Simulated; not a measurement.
Runs of the program on MgTe. Symmetry: P6_3mc, No. 186, hexagonal system. Conventional cell: a = 4.520 Å, b = 4.520 Å, c = 7.330 Å, α = 90.00°, β = 90.00°, γ = 120.00°. Te (site symmetry 3m) is surrounded by 4 Mg at 2.74 to 2.82 Å. Mg (site symmetry 3m) is surrounded by 4 Te at 2.74 to 2.82 Å.

| task | level | k mesh | cutoff (eV) | smearing | gap on the mesh (eV) | pressure (GPa) | largest force (eV/Å) |
| --- | --- | --- | --- | --- | --- | --- | --- |
| single point | r2SCANh | 5 × 5 × 3 | 500 | gaussian 0.01 eV | 3.75 | (b) | 0.24 |
| single point | LDA | 7 × 7 × 4 | 420 | gaussian 0.05 eV | 2.32 | -0.1 | 0.22 |
| electrostatic potential | PBEsol | 7 × 7 × 4 | 420 | fermi-dirac 0.02 eV | (a) | 1.2 | 0.22 |
| single point | LDA | 7 × 7 × 4 | 420 | gaussian 0.1 eV | 2.32 | -0.1 | 0.22 |

Alike in all rows: potentials or basis built-in PAW; no spin polarisation; cell as given.

Task: Estimate the missing entries.

Result: (a) 2.43; (b) 1.6.

Caveats: odd divisions of the mesh miss points on the zone boundary, where band edges often lie, so the gap on the mesh can be too wide; spin-orbit coupling is left out, which moves the levels of the heavy elements; the PAW data sets come from PBE, with cores solved anew for the run's functional, which leaves a small shift of forces and pressure; the thresholds are loose for stress (some runs).

A k mesh can miss the band edges, and the runs leave out spin-orbit coupling on Te.

Cost: 4 timed runs behind this (inputs of 4 atoms) needed 4 to 48 s of wall time each, on 2 threads of Arm Neoverse V1 or Arm Neoverse V2. Of these: LDA single point (2 runs), 4 to 4.1 s each; r2SCANh single point, 48 s. Launch command: `dft run input.yaml --threads 2 --pin off --max-ram 5632MiB --backend cpu --events-out ev --progress --plain --runs-dir out`. Each time covers all that its run computed. The hosts were shared, and the program was a development build.
